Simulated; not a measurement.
# InAs under changes of volume

One of the cells (28.529 Å³/atom); the others are scaled copies at fixed shape and fractional positions:

```
In As
1.0
     4.31140    0.00000    0.00000
    -2.15570    3.73378    0.00000
     0.00000    0.00000    7.08879
In As
2 2
Direct
  0.33333 0.66667 0.00059
  0.66667 0.33333 0.50059
  0.33333 0.66667 0.37491
  0.66667 0.33333 0.87491
```

Measurements of this composition are mostly on another form, of space group No. 216.

- Program: an electronic-structure code
- Functional: PBE
- Potentials or basis: built-in PAW
- Cutoff: 420 eV (not typed: the program's choice for these potentials)
- k mesh: 7 × 7 × 4
- Occupations: fermi-dirac, width 0.05 eV
- Spin: no spin polarisation

```tsv
volume (Å³/atom)	energy over the lowest point (meV/atom)	pressure (GPa)	largest force (eV/Å)
26.817	?	?	?
27.387	29.12	4.5	0.019
27.958	15.44	3.2	0.014
28.529	6.33	2.0	0.009
29.099	1.33	0.9	0.004
29.670	0.00	-0.1	0.000
30.240	1.94	-1.0	0.004
```

What does the run at 26.817 Å³/atom give?

Energy over the lowest point 47.88 meV/atom; pressure 6.0 GPa; largest force 0.023 eV/Å.

Worked out: A Birch-Murnaghan fit of order 3 (a polynomial in V^(-2/3)) to the other rows has its minimum at 29.61 Å³/atom with B0 = V·E''(V) = 48 GPa and B' = 4.7 at fixed shape and positions, which overstates the stiffness. It gives 47.89 meV/atom at 26.817 Å³/atom, against the run's 47.88, and -dE/dV = 6.0 GPa, against 6.0.

Energies are extrapolated to zero smearing.

Time and hardware: 7 timed runs behind this (PBE single point; inputs of 4 atoms) took 2.2 to 3.2 s of wall time each (median 2.3 s), on 2 threads of Intel Xeon Platinum 8581C (Emerald Rapids). Launch command: `dft run input.yaml --threads 2 --pin off --max-ram 5120MiB --backend cpu --events-out ev --progress --plain --runs-dir out`. The hosts were shared with other jobs. The program was a development build.
